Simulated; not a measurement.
Input and command of a plane-wave DFT calculation:

```yaml
crystal:
  lattice:
    - [-3.209522032, -1.8530184092, 3.4939788749]
    - [3.209522032, -1.8530184092, 3.4939788749]
    - [0.0, 3.7060368183, 3.4939788749]
  atoms:
    - { symbol: Mg, position: [-0.0113176066, 0.0039540265, 0.0037338375] }
    - { symbol: Mg, position: [0.5006352598, 0.5290935266, -0.0321780199] }
    - { symbol: Mg, position: [0.4919660398, -0.0098643672, 0.4933751138] }
    - { symbol: Mg, position: [-0.0292254877, 0.5168257921, 0.4779706909] }
    - { symbol: O, position: [0.4453023047, 0.4345399962, 0.4459701225] }
    - { symbol: O, position: [0.9348617935, 0.9380205564, 0.4664028392] }
    - { symbol: O, position: [0.975346309, 0.4104787095, 0.9206991059] }
    - { symbol: O, position: [0.4172290464, 0.9832003405, 0.909876994] }
    - { symbol: O, position: [0.5862473046, 0.5434017536, 0.5612288654] }
    - { symbol: O, position: [0.0854694994, 0.0222186174, 0.5996216099] }
    - { symbol: O, position: [0.0324408288, 0.559593338, 0.0706622121] }
    - { symbol: O, position: [0.5710447084, 0.0685377102, 0.0826366287] }
basis:
  ecutwfc: 500
kpoints:
  mp_grid: { grid: [6, 6, 6] }
hamiltonian:
  xc: r2scan
scf:
  occupations: { method: gaussian, width: 0.05 }
output:
  forces: true
  stress: true
  eigenvalues: true
```

```bash
dft run input.yaml --threads 2 --pin off --max-ram 5120MiB --backend cpu --events-out ev --progress --plain --runs-dir out
```

Processor: Intel(R) Xeon(R) 6975P-C (Granite Rapids), 2 threads, on a host shared with other jobs.

**Question.** How long does it run, and how much memory does it take?

**Answer.** About 35 s on 2 threads of Intel(R) Xeon(R) 6975P-C (Granite Rapids), with other jobs on the host, peak memory 1.1 GiB. It solves 56 bands at 112 k points (the mesh reduced by symmetry) with about 3139 plane waves, in 9 SCF iterations.
